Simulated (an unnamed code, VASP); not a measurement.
# CaS: VASP beside the unnamed code

```
Ca S
1.0
     0.00000    2.85590    2.85590
     2.85590    0.00000    2.85590
     2.85590    2.85590    0.00000
Ca S
1 1
Cartesian
  0.0000 0.0000 0.0000
  2.8559 2.8559 2.8559
```

The cell comes from a database or a generator and needn't be the stable form of this composition.

Alike in both runs: functional PBE; k mesh 8 × 8 × 8; occupations gaussian, width 0.02 eV; no spin polarisation.

The unnamed code relaxed the structure, and its values are those at the end. VASP's run is a single point on that final structure, the one shown.

|  | VASP | unnamed code |
| --- | --- | --- |
| version | VASP 6.6.1 | unnamed code |
| potentials or method | VASP PAW PBE potentials, release 64 (Ca_sv, S) | scalar-relativistic, plane waves, PAW |
| plane-wave cutoff (eV) | 520 | 420 |
| valence electrons in the cell | 16 | 16 |

The unnamed code gave:

| Quantity | Value |
| --- | --- |
| gap on the k mesh at the Fermi level (eV) | 2.38 |
| least direct gap on the mesh (eV) | 3.18 |
| pressure (GPa) | 0.0 |

Question: Estimate VASP's values.

Answer: gap on the k mesh at the Fermi level (eV): 2.38; least direct gap on the mesh (eV): 3.18; pressure (GPa): 0.2.

A k mesh can miss the band edges.

How long it took:

- unnamed code: 5.8 s of wall time on 1 thread of an AMD EPYC 7R43 (Zen 3), started by `dft run input.yaml --threads 1 --pin off --max-ram 2560MiB --backend cpu --events-out ev --progress --plain --runs-dir out`.

Each time is that of a single run on a shared host, so it is rough. The unnamed code's time covers its whole relaxation, of 4 steps. The unnamed code was a development build.
